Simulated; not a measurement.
**NaSn₂Pd₃: pressure against volume**

NaSn₂Pd₃, P6mm, a = 5.843 Å, c = 4.286 Å. The structure is a Materials Project entry; whether it is the stable form wasn't checked. The program: PBE, PAW, 420 eV, Γ-centred 6×6×8 mesh on 6 atoms, Gaussian smearing 0.10 eV; no spin polarisation. Shape and atoms are relaxed at each volume; pressure is positive in compression.

| V (Å³/atom) | P (GPa) |
| --- | --- |
| 18.587 | 13.11 |
| 19.220 | 8.78 |
| 19.854 | 5.21 |
| 20.487 | ? |
| 21.121 | -0.02 |
| 21.755 | -1.94 |
| 22.388 | -3.49 |
| 23.233 | -4.83 |

**Question.** Take V0 = 21.121 Å³/atom, count pressures from its P0 = -0.02 GPa, fit the third-order Birch–Murnaghan form to the other rows, and predict the missing pressure.

**Answer.** With the Eulerian strain f = ½[(V0/V)^(2/3) − 1] and y = (P − P0)/[3f(1 + 2f)^(5/2)], the form is the line y = B0 + 1.5 B0 (B0′ − 4) f. Rows (f, y): 0.04447, 79.5; 0.03245, 77.2; 0.02105, 74.7; -0.00976, 68.9; -0.01905, 66.9; -0.03078, 61.1. Means f = 0.006397, y = 71.383; Σ(Δf)² = 0.004634, ΣΔfΔy = 1.046; the slope is their ratio. y = 69.94 + 225.7 f GPa, so B0 = 69.9 GPa and B0′ = 4 + 2 × (225.7)/(3 × 69.94) = 6.15. At V = 20.487, f = 0.01026, y = 72.26 and P = 2.32 GPa. The run gave 2.32 GPa, the same to the digits shown.

Cost: 8 runs of about 16 core-minutes in all, on AMD EPYC 7R43 (Zen 3) (shared hosts).